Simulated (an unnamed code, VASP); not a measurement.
# ZnSe (Stilleite) in two plane-wave programs, part 2 of 2

Aim: how closely do two programs agree when they are given the same cell, functional and k mesh? The cell is taken from a series of runs on this material, whose earlier steps may have relaxed, scaled, displaced or heated it; both programs get it as it stands.

VASP 6.6.1 and the unnamed code.

So far: Set-up; VASP: zone-centre phonons, LDA.

## 3. The unnamed code: zone-centre phonons, LDA

Level of this step: the unnamed code beside VASP: Kohn-Sham DFT, plane waves, LDA (unnamed code).

The unnamed code runs on its PAW soft_1 files.

The same cell, functional (in two slightly different forms) and mesh now go to the unnamed code, which takes its cutoff from its data sets.

Contents of input.yaml:

```yaml
crystal:
  lattice:
    - [0.0, 2.804959986, 2.728001917]
    - [2.804959986, 0.0, 2.728001917]
    - [2.804959986, 2.804959986, 0.0]
  atoms:
    - { symbol: Zn, position: [0.0, 0.0, 0.0] }
    - { symbol: Se, position: [0.75, 0.75, 0.75] }
kpoints:
  mp_grid: { grid: [12, 12, 12] }
hamiltonian:
  xc: lda
  pseudopotentials: { kind: paw, paw: { folder: soft_1 }, xc_functional: pbe }
scf:
  occupations: { method: fixed }
output:
  eigenvalues: true
phonons:
  method: dfpt
  dielectric: true
  rigid_motions: translations
```

Launch:

```
> dft run input.yaml --threads 4 --pin off --max-ram 10240MiB --backend cpu --events-out ev --progress --plain --runs-dir out
```

Numbers of over 12 decimals in the logs are rounded to 6 here.

The program printed:

```text
Engine: dft, aarch64-unknown-linux-gnu
Pseudopotentials: kind: paw
Pseudopotential: Zn, paw, valence charge 12, recommended cutoff 420 eV (normal), soft_1/Zn.paw
Pseudopotential: Se, paw, valence charge 16, recommended cutoff 420 eV (normal), soft_1/Se.paw
Functional definition: SPW92
  exchange = slater_x
  correlation = pw_c
Crystal: 2 atoms, lattice volume = 42.927 Å³
Basis set: ecut = 420 eV, 869 PW (Γ), exchange–correlation on 54×54×54 points (8 copies of the dense FFT grid, shifted against one another)
Bands: 18, of which v1, the nominal top of the filled ones, is band 14 counted from 1 (13 counted from 0)
Symmetry: 8 space group operations
k-points: 868 of 1728 (irreducible under 1 space group operation, time reversal used)
Non-local potential: Zn, projectors of the file, l = 0: 2, l = 1: 2, l = 2: 3, l = 3: 1
Non-local potential: Se, projectors of the file, l = 0: 2, l = 1: 2, l = 2: 3, l = 3: 1
PAW form: soft (Blöchl's): semilocal exchange-correlation on the pseudo side does not see the compensation charge
PAW frozen core: Zn, regenerated for the run's functional, and the local potential with it (the file was generated under x = pbe(κ = 0.804, μ = 0.219515), c = pbe(β = 0.066725))
PAW frozen core: Se, regenerated for the run's functional, and the local potential with it (the file was generated under x = pbe(κ = 0.804, μ = 0.219515), c = pbe(β = 0.066725))
PAW one-centre angular grid: Zn, 590 points (default); XC on 64 Gauss nodes
PAW one-centre angular grid: Se, 590 points (default); XC on 64 Gauss nodes
Initial density: superposition of atomic densities (chi_scale 0.1, normalization cell, long waves kept (reshape's long-wave potential 0.00 eV rms))
Initial wavefunctions: pseudopotential atomic-orbital guess
Functional: x = slater, c = lda
SCF iter   1: F=—  HF=-8631.201896 eV  |F-HF|=—  |Δ(HF+E_count)|=         —  Δρ=5.97e-2  dr2=9.77e-1  ethr=3.10e-3  ⟨swp⟩=4.3  Hψ=74757  notcnv=0  defer=1424
preconditioner: auto → none  [insulator: Δε(μ)=1.184 eV  Ē_g=13.045 eV  n_scr=14 (ndim 8)  ℏωp=24.0 eV  f_vac=0.034  ε∞_Penn≈4.4]
SCF iter   2: F=—  HF=-8630.951417 eV  |F-HF|=—  |Δ(HF+E_count)|=   2.50e-1  Δρ=2.69e-2  dr2=1.90e-1  ethr=3.10e-3  ⟨swp⟩=3.0  Hψ=34468  notcnv=0  defer=1612
SCF iter   3: F=—  HF=-8630.866474 eV  |F-HF|=—  |Δ(HF+E_count)|=   8.49e-2  Δρ=1.18e-2  dr2=3.12e-2  ethr=6.80e-4  ⟨swp⟩=2.0  Hψ=31250  notcnv=0  defer=1662
SCF iter   4: F=—  HF=-8630.858344 eV  |F-HF|=—  |Δ(HF+E_count)|=   8.13e-3  Δρ=2.75e-3  dr2=1.77e-3  ethr=1.11e-4  ⟨swp⟩=2.3  Hψ=31211  notcnv=0  defer=1722
SCF iter   5: F=—  HF=-8630.858653 eV  |F-HF|=—  |Δ(HF+E_count)|=   3.09e-4  Δρ=9.93e-4  dr2=2.94e-4  ethr=6.32e-6  ⟨swp⟩=2.1  Hψ=25697  notcnv=0  defer=1736
SCF iter   6: F=—  HF=-8630.858700 eV  |F-HF|=—  |Δ(HF+E_count)|=   4.69e-5  Δρ=6.18e-5  dr2=1.14e-6  ethr=1.05e-6  ⟨swp⟩=2.0  Hψ=29512  notcnv=0  defer=1732
SCF iter   7: F=—  HF=-8630.858698 eV  |F-HF|=—  |Δ(HF+E_count)|=   1.74e-6  Δρ=2.08e-5  dr2=1.97e-7  ethr=4.06e-9  ⟨swp⟩=2.0  Hψ=27777  notcnv=0  defer=248
SCF iter   8: F=—  HF=-8630.858698 eV  |F-HF|=—  |Δ(HF+E_count)|=   8.18e-8  Δρ=7.93e-6  dr2=1.36e-8  ethr=7.05e-10  ⟨swp⟩=2.0  Hψ=27322  notcnv=0  defer=250
SCF iter   9: F=—  HF=-8630.858698 eV  |F-HF|=—  |Δ(HF+E_count)|=   3.09e-9  Δρ=7.06e-7  dr2=1.19e-10  ethr=4.87e-11  ⟨swp⟩=2.3  Hψ=23813  notcnv=0  defer=233
SCF iter  10: F=-8630.858698 eV  HF=-8630.858698 eV  |F-HF|=3.64e-12  |Δ(HF+E_count)|=  5.09e-11  Δρ=6.30e-8  dr2=5.67e-13  ethr=1.00e-12  ⟨swp⟩=8.0  Hψ=99202  notcnv=0
SCF 1 converged in 10 iterations: F = -8630.858698 eV  dr2 = 5.67e-13
  greatest PAW one-centre occupation: 1.000 electrons in one spin orbital (limit 2), on the Se atom at site 1 (counted from 0), in its partial waves of l = 2
NSCF: frozen V_eff on 3 k-points
DFPT response loops at Γ: preconditioner auto → none (the input reference at scf.mixing.eps_inf says where Resta's filter doesn't serve); β = 0.50; Broyden in place of MSR1
── the response to a field inside a basis, on 14×14×14 k-points: an SCF that follows is theirs, and a resumed run solves both again ──
Bands: 15, of which v1, the nominal top of the filled ones, is band 14 counted from 1 (13 counted from 0)
k-points: 735
Initial density: handed on by an earlier stage of this run
Initial wavefunctions: pseudopotential atomic-orbital guess (no wavefunctions were taken with the density)
Eigensolver: Dense (735 Hₖ)
SCF iter   1: F=—  HF=-8630.857865 eV  |F-HF|=—  |Δ(HF+E_count)|=         —  Δρ=1.36e-4  dr2=2.42e-6  ethr=1.00e-1
preconditioner: auto → none  [insulator: Δε(μ)=1.300 eV  Ē_g=9.720 eV  n_scr=14 (ndim 8)  ℏωp=24.0 eV  f_vac=0.089  ε∞_Penn≈7.1]
SCF iter   2: F=—  HF=-8630.857864 eV  |F-HF|=—  |Δ(HF+E_count)|=   1.25e-6  Δρ=1.46e-4  dr2=3.90e-6  ethr=8.65e-9
SCF iter   3: F=—  HF=-8630.857865 eV  |F-HF|=—  |Δ(HF+E_count)|=   1.21e-6  Δρ=1.04e-4  dr2=2.71e-6  ethr=8.65e-9
SCF iter   4: F=-8630.857864 eV  HF=-8630.857864 eV  |F-HF|=1.65e-8  |Δ(HF+E_count)|=   1.44e-6  Δρ=1.06e-5  dr2=2.52e-8  ethr=8.65e-9
SCF 1 converged in 4 iterations: F = -8630.857864 eV  dr2 = 2.52e-8
DFPT response loops at Γ: mixed as the last ones told, above
WARN: field response: ε∞ stands inside a basis, on 14×14×14 points; the force constants stand on the 12×12×12 k-mesh, whose period is 12.12 times the interband length at k = (0.0000, 0.0000, 0.0000), direct gap 1.197 eV, under 14: take them and everything formed from them as unconverged, and compare with a denser kpoints.mp_grid
SCF converged after 10 iterations
Free energy (F): -8630.858698 eV
Harris-Foulkes:  -8630.858698 eV  (|F-HF|=3.64e-12)
Internal energy: -8630.858698 eV  (E = F + TS)
E sigma→0 (E₀):  -8630.858698 eV
Fermi energy:    7.095376 eV
--- Per-component energies (eV) ---
  E_band       = -383.002698
  E_kinetic    = 260.833272
  E_local      = -4760.449134  (includes V_loc(G=0)·N_el)
  E_nonlocal   = 471.715621
  E_hartree    = 2202.414387
  E_xc         = -163.214513
  E_vxc        = -143.113604  (∫ρ·V_xc dr)
  E_paw        = -3871.087151  (= ΣΔE_a)
  E_vpaw       = -616.816985  (= ΣTr[D̂ρ^β])
  E_aug_tail   = -0.000652  (compensation charges beyond the density's cutoff)
  E_ewald      = -2774.845032
  E_core_change = 3.774503  (= ΣΔE_core)
  E_smearing   = -0.000000  (= −TS)
  E_closure    = 0.000000  (closes the sum)
  Σ components = -8630.858698   (vs F -8630.858698, Δ=0.00e0)
--- Band table (eV; the first three rows and the last of 868) ---
  k-point 0: bands = [... 10 lower, 0.5607, 6.9929, 6.9929, 7.0954, 8.2923, 12.7213, 12.7314, 12.7314]
  k-point 1: bands = [... 10 lower, 0.5595, 6.2190, 6.9084, 6.9871, 8.9372, 12.6529, 12.8602, 12.8689]
  k-point 2: bands = [... 10 lower, 0.5572, 4.9810, 6.6944, 6.7932, 9.5807, 12.8104, 13.1435, 13.2017]
  k-point 867: bands = [... 10 lower, 0.7362, 1.3533, 5.9803, 6.1497, 9.4729, 13.2010, 13.4492, 15.5206]
--- Phonons (Γ-DFPT): 4 representative perturbations + reference, on 868 of 1728 k-points (Σ response iterations 13) ---
  k mesh reduced under 1 symmetry operation, with k and −k counted as one. Each operation leaves every solved perturbation unchanged. A smaller set is not considered because the run solves the response to a homogeneous field
  ASR residual: 8.542e-5 → 0.000e0 eV/Å²; symmetrization residual: 1.007e-5 eV/Å²
  ASR residual per site (eV/Å²): 8.54e-5 4.33e-5
  Γ frequencies (cm⁻¹): 0.00 0.00 0.00 217.76 220.23 220.23
  ε∞ (high-frequency dielectric tensor):
        7.538915     0.000000     0.000000
        0.000000     7.538915     0.000000
        0.000000     0.000000     7.433244
  ε⁰ (static dielectric tensor: ions relaxed, cell fixed):
       10.158629     0.000000    -0.000000
        0.000000    10.158629    -0.000000
       -0.000000    -0.000000     9.885696
  ε⁰ − ε∞ (ionic part):
        2.619714     0.000000    -0.000000
        0.000000     2.619714    -0.000000
       -0.000000    -0.000000     2.452452
  softest optical mode at Γ: 217.76 cm⁻¹; the repairs (sum rule, projections) moved no ω² at Γ by more than (0.78 cm⁻¹)²
  Born effective charges Z* (e; rows j = field, columns β = displacement):
    site 0:
         1.99110    0.00000   -0.00000
         0.00000    1.99110    0.00000
        -0.00000    0.00000    1.90494
    site 1:
        -1.99110   -0.00000    0.00000
         0.00000   -1.99110   -0.00000
         0.00000   -0.00000   -1.90494
  Z* charge neutrality: 4.120e-4 e pre-enforcement
  solved inside a basis spanned on kpoints, on 14×14×14 k-points transformed towards the longest dipole: ε∞ is read to err by 2.0e-2, Z* by 1.7e-2 e (field_mesh: kpoints solves on kpoints); Z* is corrected for what the basis lacks
  optical modes at Γ without the LO–TO term, one row a degenerate level:
      ω (cm⁻¹)  modes    IR ((D/Å)²/amu)
        217.76      1             2.3406
        220.23      2             5.1143
  optical modes at Γ + LO–TO along q̂ = [1.0000, 0.0000, 0.0000]:
      ω (cm⁻¹)  modes    IR ((D/Å)²/amu)
        217.76      1             2.3406
        220.23      1             2.5572
        255.64      1             2.5572
  optical modes at Γ + LO–TO along q̂ = [0.0000, 1.0000, 0.0000]:
      ω (cm⁻¹)  modes    IR ((D/Å)²/amu)
        217.76      1             2.3406
        220.23      1             2.5572
        255.64      1             2.5572
  optical modes at Γ + LO–TO along q̂ = [0.0000, 0.0000, 1.0000]:
      ω (cm⁻¹)  modes    IR ((D/Å)²/amu)
        220.23      2             5.1143
        251.13      1             2.3406
```

Elapsed: 3.5 min, on 4 threads of Arm Neoverse V1, shared host; peak memory 3.3 GiB.

Reading the cycles: dr2 is the Hartree energy of the density residual (eV), the measure of convergence; HF is the Harris–Foulkes estimate of the energy, which meets the free energy F at convergence.

## 4. Differences

Known differences besides the potentials themselves: fixed occupations in the unnamed code, narrow Gaussian smearing in VASP; VASP's response is taken on the typed mesh, the unnamed code refines its own for the field response alone; the data sets hold 28 valence electrons in the unnamed code (on its PAW soft_1 files) and 18 in VASP; the cutoff is 420 eV in the unnamed code and 500 eV in VASP; VASP's log shows a relativistic correction to its local exchange, the unnamed code's none. Total energies have different zeros and are not compared.

The two programs side by side:

| quantity | unnamed code | VASP | difference |
| --- | --- | --- | --- |
| ε∞ xx | 7.54 | 7.54 | +0.02 % |
| ε∞ yy | 7.54 | 7.54 | +0.02 % |
| ε∞ zz | 7.43 | 7.46 | -0.32 % |
| Born charge of Zn1 (mean of the diagonal) (e) | 1.96 | 1.97 | 0.00 |
| Born charge of Se2 (mean of the diagonal) (e) | -1.96 | -1.97 | 0.00 |
| optical mode 1 (cm⁻¹) | 217.8 | 219.1 | -0.59 % |
| optical mode 2 to 3 (cm⁻¹) | 220.2 | 221.8 | -0.70 % |

Modes are paired by rising frequency, not by their patterns, so a pair may set unlike modes beside each other; they are those without the splitting of longitudinal modes.

## 5. Summary of results

```yaml
r_m_s_difference_of_the_optical_zone_centre_modes_each_program_s_sorted_by_frequency_zone_centre_phonons_lda: 1.5 cm⁻¹
difference_in_optical_mode_2_to_3_zone_centre_phonons_lda: -0.7 %
```

**Reading.** The r.m.s. difference of the optical zone-centre modes, each program's sorted by frequency is 1.5 cm⁻¹ (zone-centre phonons, LDA). The data sets hold unlike numbers of valence electrons (28 in the unnamed code and 18 in VASP), so part of the differences may come from the potentials. Among the rows given in per cent, the largest difference of the zone-centre phonons, LDA pair is in optical mode 2 to 3, -0.7 %. Such differences can come from data sets, numerical settings and the points named under the comparisons, not from the functional's error against experiment.

[Lines on the potential files, build, host, timing and source positions are cut from VASP's logs without a mark.]

[Logs are printed without paths, hosts, clocks, repeated set-up lines and the standing remarks that a program may print on its own settings, such as how far it seeks lower states.]

[Hosts, paths, dates, database ids (printed as entryN), source tags and the programs' standing remarks are cut or masked in the printed files.]

[VASP runs that did not converge can be left out without a line of their own.]
